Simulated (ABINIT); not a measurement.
# NbRu (C2/m) in ABINIT: notebook

One crystal, NbRu, is run at these levels: PBEsol; tasks: band structure.

Program: ABINIT 10.8.3 (patched build). These are calculated values, not measurements. Logs are shortened: lines on timing, memory, paths and dates and some standing lists are left out, and cuts for length are marked. The log counts tension as positive stress, the text compression.

**1. The structure**

Symmetry: C2/m, No. 12, monoclinic system. Conventional cell: a = 4.658 Å, b = 3.274 Å, c = 4.237 Å, α = 90.00°, β = 90.20°, γ = 90.00°. Around Ru (site symmetry 2/m) lie 4 Nb at 2.68 Å and 4 Ru at 2.85 Å. Nb (site symmetry 2/m) has 4 Ru at 2.68 Å and 4 Nb at 2.85 Å as nearest neighbours.

The cell comes from a database or a generator and needn't be the stable form of this composition.

**2. Band structure, PBEsol**

Input file run.abi:

```
# Datasets: ground state, then fixed potential
ndtset 2

# Pseudopotentials
pp_dirpath "./"
pseudos "Ru.GGA_PBE-JTH.xml, Nb.GGA_PBE-JTH.xml"

# Structure
acell 2.8467715676 2.8467715676 4.2371117851 Angstrom
rprim
     0.8180962879    -0.5750812670     0.0000000000
     0.8180962879     0.5750812670     0.0000000000
    -0.0034189726     0.0000000000     0.9999941553
ntypat 2
znucl 44 41
natom 2
typat 1 2
xred
     0.5000000000     0.5000000000     0.5000000000
     0.0000000000     0.0000000000     0.0000000000
chkprim 0
chksymtnons 0
tolsym 1.0e-6

# Plane-wave basis
ecut 16.0
pawecutdg 32.0
pawxcdev 0

# Exchange and correlation
ixc -116133

# Bands and occupations
occopt 3
tsmear 0.05 eV

# SCF cycle
nstep 100

# Output
iomode 3
prtwf 0
prteig 0
prtebands 0
prtden1 1

# Dataset 1
kptopt1 1
ngkpt1 10 10 6
nshiftk1 1
shiftk1 0.0 0.0 0.0
nband1 19
tolvrs1 1.0e-9

# Dataset 2: bands along G-Y-L-I
iscf2 -2
getden2 1
nband2 25
nbdbuf2 4
tolwfr2 1.0e-11
kptopt2 -3
ndivsm2 8
prteig2 1
kptbounds2
     0.0000000000     0.0000000000     0.0000000000
     0.4998621790     0.4998621790    -0.9266614153
     0.5000000000     0.5000000000    -0.5000000000
     0.6269279828     0.3730720172    -0.5000000000
```

Potentials or basis: JTH PAW PBE v2.0.

Run with:

```bash
$ abinit run.abi > log 2>&1
```

run.abo:

```text
.Version 10.8.3 of ABINIT
 DATASET    1 : space group C2/m (# 12); Bravais mC (1-face-center monocl.)
================================================================================
 Values of the parameters that define the memory need for DATASET  1.
     intxc =       0    ionmov =       0      iscf =      17    lmnmax =      18
     lnmax =       6     mgfft =      30  mpssoang =       3    mqgrid =    3001
     natom =       2  nloc_mem =       2    nspden =       1   nspinor =       1
    nsppol =       1      nsym =       4    n1xccc =       1    ntypat =       2
    occopt =       3   xclevel =       2
       mpw =         680          nfft =       12000          nkpt =         172
 PAW method is used; the additional fine FFT grid is defined by:
   mgfftf=        45    nfftf =     40500
================================================================================
================================================================================

 DATASET    2 : space group C2/m (# 12); Bravais mC (1-face-center monocl.)
================================================================================
 Values of the parameters that define the memory need for DATASET  2.
     intxc =       0    ionmov =       0      iscf =      -2    lmnmax =      18
     lnmax =       6     mgfft =      30  mpssoang =       3    mqgrid =    3001
     natom =       2  nloc_mem =       2    nspden =       1   nspinor =       1
    nsppol =       1      nsym =       4    n1xccc =       1    ntypat =       2
    occopt =       3   xclevel =       2
       mpw =         684          nfft =       12000          nkpt =          51
 PAW method is used; the additional fine FFT grid is defined by:
   mgfftf=        45    nfftf =     40500
================================================================================
================================================================================

--------------------------------------------------------------------------------
------------- Echo of variables that govern the present computation ------------
--------------------------------------------------------------------------------
 -outvars: echo values of preprocessed input variables --------
            acell      5.3796186058E+00  5.3796186058E+00  8.0069808387E+00 Bohr
              amu      1.01070000E+02  9.29063800E+01
          chkprim           0
      chksymtnons           0
             ecut      1.60000000E+01 Hartree
           getden1          0
           getden2          1
             iscf1         17
             iscf2         -2
                       outvar_i_n : Printing only first  50 k-points.
              ixc     -116133
           jdtset        1    2
                       outvar_i_n : Printing only first  50 k-points.
           kptopt1          1
           kptopt2         -3
         kptrlatt       10    0    0      0   10    0      0    0    6
          kptrlen1     4.80418850E+01
          kptrlen2     3.00000000E+01
            natom           2
            nband1         19
            nband2         25
           nbdbuf1          0
           nbdbuf2          4
           ndtset           2
           ndivsm1          0
           ndivsm2          8
            ngfft          20      20      30
          ngfftdg          30      30      45
             nkpt1        172
             nkpt2         51
            nstep         100
             nsym           4
           ntypat           2
                       prtocc : prtvol=0, do not print more k-points.
           occopt           3
        pawecutdg      3.20000000E+01 Hartree
         pawxcdev           0
        prtebands           0
           prteig1          0
[... 246 lines left out ...]
 R(2)=  4.4010460  3.0937179  0.0000000  G(2)=  0.1136094  0.1616178  0.0003884
 R(3)= -0.0273756  0.0000000  8.0069340  G(3)=  0.0000000  0.0000000  0.1248917
 Unit cell volume ucvol=  2.1803834E+02 bohr^3
 Angles (23,13,12)=  9.01602593E+01  9.01602593E+01  7.02106471E+01 degrees

 Coarse grid specifications (used for wave-functions):

 getcut: wavevector=  0.0000  0.0000  0.0000  ngfft=  20  20  30
         ecut(hartree)=     16.000   => boxcut(ratio)=   2.06642

 Fine grid specifications (used for densities):

 getcut: wavevector=  0.0000  0.0000  0.0000  ngfft=  30  30  45
         ecut(hartree)=     32.000   => boxcut(ratio)=   2.15797
--------------------------------------------------------------------------------

================================================================================
 Non-SCF case, kpt    1 (  0.00000  0.00000  0.00000), residuals and eigenvalues=
  3.75E-12  7.67E-12  6.09E-12  9.92E-12  6.08E-12  9.47E-12  9.22E-12  5.14E-12
  4.14E-12  8.15E-12  7.86E-12  4.83E-12  5.77E-12  3.60E-12  2.75E-12  8.60E-12
  6.82E-12  7.30E-12  6.67E-12  2.95E-12  5.73E-12  1.22E-09  1.30E-09  1.11E-06
  1.02E-03
 -2.1583E+00 -1.5097E+00 -1.0594E+00 -1.0530E+00 -1.0456E+00 -6.3252E-01
 -6.1249E-01 -6.0572E-01  2.5066E-01  3.1912E-01  3.8013E-01  4.1850E-01
  4.5074E-01  4.8738E-01  5.0155E-01  5.3599E-01  6.0462E-01  6.1238E-01
  6.2025E-01  6.9415E-01  9.2482E-01  9.5867E-01  1.0558E+00  1.0566E+00
  1.0985E+00
 Non-SCF case, kpt    2 (  0.01562  0.01562 -0.02896), residuals and eigenvalues=
[... 485 lines left out ...]
 -6.3233E-01 -6.2691E-01  3.8549E-01  3.8634E-01  3.9731E-01  4.0203E-01
  4.1266E-01  4.1744E-01  5.4455E-01  5.5315E-01  6.0549E-01  6.2922E-01
  8.0918E-01  8.3855E-01  8.7689E-01  8.7838E-01  8.7960E-01  9.2402E-01
  1.1853E+00
 Non-SCF case, kpt   51 (  0.62693  0.37307 -0.50000), residuals and eigenvalues=
  5.78E-12  3.45E-12  9.13E-12  7.34E-12  4.73E-12  4.89E-12  3.22E-12  4.07E-12
  5.25E-12  6.35E-12  7.21E-12  5.59E-12  7.06E-12  7.99E-12  6.03E-12  3.47E-12
  4.45E-12  6.54E-12  2.28E-12  1.73E-12  4.02E-12  2.65E-12  7.02E-12  5.99E-12
  8.48E-05
 -2.1565E+00 -1.5024E+00 -1.0596E+00 -1.0579E+00 -1.0568E+00 -6.4296E-01
 -6.3260E-01 -6.2694E-01  3.8714E-01  3.9222E-01  3.9571E-01  3.9649E-01
  4.0444E-01  4.2621E-01  5.4562E-01  5.5379E-01  6.1119E-01  6.1803E-01
  8.0940E-01  8.5080E-01  8.6600E-01  8.7226E-01  8.9465E-01  9.0852E-01
  1.2082E+00

--- !ResultsGS
iteration_state: {dtset: 2, }
comment   : Summary of ground state results
lattice_vectors:
- [  4.4010460,  -3.0937179,   0.0000000, ]
- [  4.4010460,   3.0937179,   0.0000000, ]
- [ -0.0273756,   0.0000000,   8.0069340, ]
lattice_lengths: [   5.37962,    5.37962,    8.00698, ]
lattice_angles: [ 90.160,  90.160,  70.211, ] # degrees, (23, 13, 12)
lattice_volume:   2.1803834E+02
convergence: {deltae:  0.000E+00, res2:  0.000E+00, residm:  9.993E-12, diffor:  0.000E+00, }
etotal    :  -1.53214344E+02
entropy   :   0.00000000E+00
fermie    :   5.09520295E-01
cartesian_stress_tensor: null
pressure_GPa: null
xred      :
- [  5.0000E-01,   5.0000E-01,   5.0000E-01, Ru]
- [  0.0000E+00,   0.0000E+00,   0.0000E+00, Nb]
cartesian_forces: null
force_length_stats: {min: null, max: null, mean: null, }
...

 Integrated electronic density in atomic spheres:
 ------------------------------------------------
 Atom  Sphere_radius  Integrated_density
    1        2.21047         13.66680493
    2        2.22094         10.14950294

================================================================================

 ----iterations are completed or convergence reached----

 Mean square residual over all n,k,spin=   56.530E-13; max=  99.927E-13
 reduced coordinates (array xred) for    2 atoms
       0.500000000000      0.500000000000      0.500000000000
       0.000000000000      0.000000000000      0.000000000000

 cartesian coordinates (angstrom) at end:
    1      2.32168996740463    -0.00000000000000     2.11854351022637
    2      0.00000000000000     0.00000000000000     0.00000000000000
 length scales=  5.379618605785  5.379618605785  8.006980838695 bohr
              =  2.846771567600  2.846771567600  4.237111785100 angstroms
 Eigenvalues (hartree) for nkpt=  51  k points:
 kpt#   1, nband= 25, wtk=  1.00000, kpt=  0.0000  0.0000  0.0000 (reduced coord)
  -2.15834   -1.50967   -1.05936   -1.05300   -1.04564   -0.63252   -0.61249   -0.60572
   0.25066    0.31912    0.38013    0.41850    0.45074    0.48738    0.50155    0.53599
   0.60462    0.61238    0.62025    0.69415    0.92482    0.95867    1.05575    1.05660
   1.09851
 kpt#   2, nband= 25, wtk=  1.00000, kpt=  0.0156  0.0156 -0.0290 (reduced coord)
  -2.15834   -1.50965   -1.05935   -1.05302   -1.04567   -0.63252   -0.61253   -0.60583
   0.25138    0.31953    0.38055    0.41866    0.45067    0.48749    0.50089    0.53529
   0.59923    0.61153    0.62556    0.69316    0.92640    0.95954    1.05692    1.05746
   1.09683
 kpt#   3, nband= 25, wtk=  1.00000, kpt=  0.0312  0.0312 -0.0579 (reduced coord)
  -2.15832   -1.50960   -1.05930   -1.05306   -1.04578   -0.63254   -0.61268   -0.60617
   0.25356    0.32074    0.38180    0.41915    0.45046    0.48784    0.49879    0.53323
   0.59056    0.60896    0.63418    0.69019    0.93097    0.96228    1.05995    1.06040
   1.10307
 kpt#   4, nband= 25, wtk=  1.00000, kpt=  0.0469  0.0469 -0.0869 (reduced coord)
  -2.15830   -1.50951   -1.05923   -1.05313   -1.04596   -0.63257   -0.61292   -0.60673
[... 224 lines left out ...]
  -2.15641   -1.50210   -1.05936   -1.05882   -1.05651   -0.64578   -0.63202   -0.62690
   0.37922    0.38555    0.39876    0.40374    0.41344    0.42162    0.54177    0.55301
   0.59880    0.64120    0.80585    0.82718    0.85892    0.88677    0.89567    0.94002
   1.16142
 kpt#  50, nband= 25, wtk=  1.00000, kpt=  0.6111  0.3889 -0.5000 (reduced coord)
  -2.15646   -1.50226   -1.05947   -1.05837   -1.05663   -0.64445   -0.63233   -0.62691
   0.38549    0.38634    0.39731    0.40203    0.41266    0.41744    0.54455    0.55315
   0.60549    0.62922    0.80918    0.83855    0.87689    0.87838    0.87960    0.92402
   1.18527
 kpt#  51, nband= 25, wtk=  1.00000, kpt=  0.6269  0.3731 -0.5000 (reduced coord)
  -2.15651   -1.50245   -1.05958   -1.05787   -1.05676   -0.64296   -0.63260   -0.62694
   0.38714    0.39222    0.39571    0.39649    0.40444    0.42621    0.54562    0.55379
   0.61119    0.61803    0.80940    0.85080    0.86600    0.87226    0.89465    0.90852
   1.20817

== END DATASET(S) ==============================================================
================================================================================

 -outvars: echo values of variables after computation  --------
            acell      5.3796186058E+00  5.3796186058E+00  8.0069808387E+00 Bohr
           etotal1    -1.5321434354E+02
            fcart1    -0.0000000000E+00 -0.0000000000E+00 -0.0000000000E+00
                      -0.0000000000E+00 -0.0000000000E+00 -0.0000000000E+00
            rprim      8.1809628790E-01 -5.7508126700E-01  0.0000000000E+00
                       8.1809628790E-01  5.7508126700E-01  0.0000000000E+00
                      -3.4189726000E-03  0.0000000000E+00  9.9999415530E-01
           strten1     3.5855654730E-04  3.3607966499E-04  3.5607742221E-04
                       0.0000000000E+00 -7.2184552303E-06  0.0000000000E+00
           xangst      2.3216899674E+00 -2.6622251194E-17  2.1185435102E+00
                       0.0000000000E+00  0.0000000000E+00  0.0000000000E+00
             xred      5.0000000000E-01  5.0000000000E-01  5.0000000000E-01
                       0.0000000000E+00  0.0000000000E+00  0.0000000000E+00
 Calculation completed.
```

Run time: 40 s. Hardware: 1 thread of AMD EPYC 9R45 (Zen 5), shared host; peak memory 0.16 GiB.

Results:

| Property | Result |
| --- | --- |
| Free energy | -4169.1747 eV |
| Pressure | -10.3 GPa |
| Band gap on the k mesh | none (metal or under the smearing width) |
| Valence electrons inside the program's atomic spheres | Ru 13.67; Nb 10.15 |

Stress tensor (GPa, compression positive):
```
-10.55   0.00   0.21
  0.00  -9.89   0.00
  0.21   0.00 -10.48
```

Levels at the corners of the path, in eV from the Fermi level:
```tsv
point	band 12	band 13	band 14	band 15	band 16	band 17
Γ	-2.48	-1.60	-0.60	-0.22	0.72	2.59
Y	-3.84	0.65	1.22	1.46	2.93	3.47
L	-2.90	-1.94	-1.06	-0.03	1.26	1.57
I	-3.08	-2.86	-2.27	0.98	1.20	2.77
```

Caveat: the PAW data sets were made with another functional, which shifts forces and pressure a little.

**3. Band structure, PBEsol, spin-orbit coupling, no magnetisation**

run.abi, as its differences from that of step 2:

```diff
@@ -36,2 +36,7 @@
 
+# Spin
+nspinor 2
+nspden 1
+pawspnorb 1
+
 # SCF cycle
@@ -47,3 +52,3 @@
 # Dataset 1
-kptopt1 1
+kptopt1 4
 ngkpt1 10 10 6
@@ -51,3 +56,3 @@
 shiftk1 0.0 0.0 0.0
-nband1 19
+nband1 38
 tolvrs1 1.0e-9
@@ -57,4 +62,4 @@
 getden2 1
-nband2 25
-nbdbuf2 4
+nband2 50
+nbdbuf2 8
 tolwfr2 1.0e-11
```

Potentials or basis: JTH PAW PBE v2.0.

Run with:

```bash
$ abinit run.abi > log 2>&1
```

run.abo:

```text
.Version 10.8.3 of ABINIT
 DATASET    1 : space group C2 (#  5); Bravais mC (1-face-center monocl.)
================================================================================
 Values of the parameters that define the memory need for DATASET  1.
     intxc =       0    ionmov =       0      iscf =      17    lmnmax =      18
     lnmax =       6     mgfft =      30  mpssoang =       3    mqgrid =    3001
     natom =       2  nloc_mem =       2    nspden =       1   nspinor =       2
    nsppol =       1      nsym =       2    n1xccc =       1    ntypat =       2
    occopt =       3   xclevel =       2
       mpw =         684          nfft =       12000          nkpt =         310
 PAW method is used; the additional fine FFT grid is defined by:
   mgfftf=        45    nfftf =     40500
================================================================================
================================================================================

 DATASET    2 : space group C2 (#  5); Bravais mC (1-face-center monocl.)
================================================================================
 Values of the parameters that define the memory need for DATASET  2.
     intxc =       0    ionmov =       0      iscf =      -2    lmnmax =      18
     lnmax =       6     mgfft =      30  mpssoang =       3    mqgrid =    3001
     natom =       2  nloc_mem =       2    nspden =       1   nspinor =       2
    nsppol =       1      nsym =       2    n1xccc =       1    ntypat =       2
    occopt =       3   xclevel =       2
       mpw =         684          nfft =       12000          nkpt =          51
 PAW method is used; the additional fine FFT grid is defined by:
   mgfftf=        45    nfftf =     40500
================================================================================
================================================================================

--------------------------------------------------------------------------------
------------- Echo of variables that govern the present computation ------------
[... 1220 lines left out ...]
    2      0.00000000000000     0.00000000000000     0.00000000000000
 length scales=  5.379618605785  5.379618605785  8.006980838695 bohr
              =  2.846771567600  2.846771567600  4.237111785100 angstroms
 Eigenvalues (hartree) for nkpt=  51  k points:
 kpt#   1, nband= 50, wtk=  1.00000, kpt=  0.0000  0.0000  0.0000 (reduced coord)
  -2.15841   -2.15841   -1.50949   -1.50949   -1.13484   -1.13484   -1.01728   -1.01728
  -1.00867   -1.00867   -0.67033   -0.67033   -0.59856   -0.59856   -0.58298   -0.58298
   0.25065    0.25065    0.31902    0.31902    0.37981    0.37981    0.41828    0.41828
   0.45027    0.45027    0.48747    0.48747    0.50189    0.50189    0.53611    0.53611
   0.60452    0.60452    0.61243    0.61243    0.62047    0.62047    0.69426    0.69426
   0.92479    0.92479    0.95876    0.95876    1.05575    1.05576    1.05656    1.05656
   1.09643    1.09834
 kpt#   2, nband= 50, wtk=  1.00000, kpt=  0.0156  0.0156 -0.0290 (reduced coord)
  -2.15841   -2.15841   -1.50947   -1.50947   -1.13485   -1.13485   -1.01728   -1.01728
  -1.00870   -1.00870   -0.67037   -0.67037   -0.59860   -0.59860   -0.58307   -0.58307
   0.25138    0.25138    0.31943    0.31943    0.38023    0.38023    0.41844    0.41844
   0.45020    0.45020    0.48758    0.48758    0.50123    0.50123    0.53541    0.53541
   0.59918    0.59918    0.61165    0.61165    0.62566    0.62566    0.69327    0.69327
   0.92637    0.92637    0.95963    0.95963    1.05693    1.05693    1.05742    1.05742
   1.09713    1.09753
 kpt#   3, nband= 50, wtk=  1.00000, kpt=  0.0312  0.0312 -0.0579 (reduced coord)
[... 377 lines left out ...]
  -1.01820   -1.01820   -0.68506   -0.68506   -0.61520   -0.61520   -0.60473   -0.60473
   0.38509    0.38509    0.38591    0.38591    0.39715    0.39715    0.40196    0.40196
   0.41291    0.41291    0.41762    0.41762    0.54454    0.54454    0.55318    0.55318
   0.60547    0.60547    0.62939    0.62939    0.80893    0.80893    0.83843    0.83843
   0.87629    0.87629    0.87793    0.87793    0.88113    0.88113    0.92443    0.92443
   1.17938    1.18110
 kpt#  51, nband= 50, wtk=  1.00000, kpt=  0.6269  0.3731 -0.5000 (reduced coord)
  -2.15658   -2.15658   -1.50227   -1.50227   -1.13909   -1.13909   -1.01986   -1.01986
  -1.01814   -1.01814   -0.68454   -0.68454   -0.61440   -0.61440   -0.60485   -0.60485
   0.38656    0.38656    0.39128    0.39128    0.39560    0.39560    0.39696    0.39696
   0.40484    0.40484    0.42633    0.42633    0.54558    0.54558    0.55385    0.55385
   0.61097    0.61097    0.61841    0.61841    0.80914    0.80914    0.85057    0.85057
   0.86620    0.86620    0.87237    0.87237    0.89478    0.89478    0.90908    0.90908
   1.19632    1.20041

== END DATASET(S) ==============================================================
================================================================================

 -outvars: echo values of variables after computation  --------
            acell      5.3796186058E+00  5.3796186058E+00  8.0069808387E+00 Bohr
           etotal1    -1.5322442701E+02
            fcart1     3.3940960229E-25  2.3845736036E-08 -5.3280758414E-28
                      -3.3940960229E-25 -2.3845736036E-08  5.3280758414E-28
            rprim      8.1809628790E-01 -5.7508126700E-01  0.0000000000E+00
                       8.1809628790E-01  5.7508126700E-01  0.0000000000E+00
                      -3.4189726000E-03  0.0000000000E+00  9.9999415530E-01
           strten1     3.5782544209E-04  3.3136150195E-04  3.5050539145E-04
                       0.0000000000E+00 -7.2075998740E-06  0.0000000000E+00
           xangst      2.3216899674E+00 -2.6622251194E-17  2.1185435102E+00
                       0.0000000000E+00  0.0000000000E+00  0.0000000000E+00
             xred      5.0000000000E-01  5.0000000000E-01  5.0000000000E-01
                       0.0000000000E+00  0.0000000000E+00  0.0000000000E+00
 Calculation completed.
```

It took 5.4 min on 1 thread of AMD EPYC 9R45 (Zen 5), shared host; peak memory 0.4 GiB.

Results:

```
Free energy                                           : -4169.4491 eV
Pressure                                              : -10.2 GPa
Band gap on the k mesh                                : none (metal or under the smearing width)
Valence electrons inside the program's atomic spheres : Ru 13.67; Nb 10.15
```

Levels at the corners of the path, in eV from the Fermi level:
| point | band 25 | band 26 | band 27 | band 28 | band 29 | band 30 | band 31 | band 32 |
| --- | --- | --- | --- | --- | --- | --- | --- | --- |
| Γ | -1.61 | -1.61 | -0.60 | -0.60 | -0.21 | -0.21 | 0.72 | 0.72 |
| Y | 0.64 | 0.64 | 1.21 | 1.21 | 1.45 | 1.45 | 2.93 | 2.93 |
| L | -1.95 | -1.95 | -1.05 | -1.05 | -0.04 | -0.04 | 1.25 | 1.25 |
| I | -2.85 | -2.85 | -2.27 | -2.27 | 0.98 | 0.98 | 1.20 | 1.20 |

Caveat: the PAW data sets were made with another functional, which shifts forces and pressure a little.
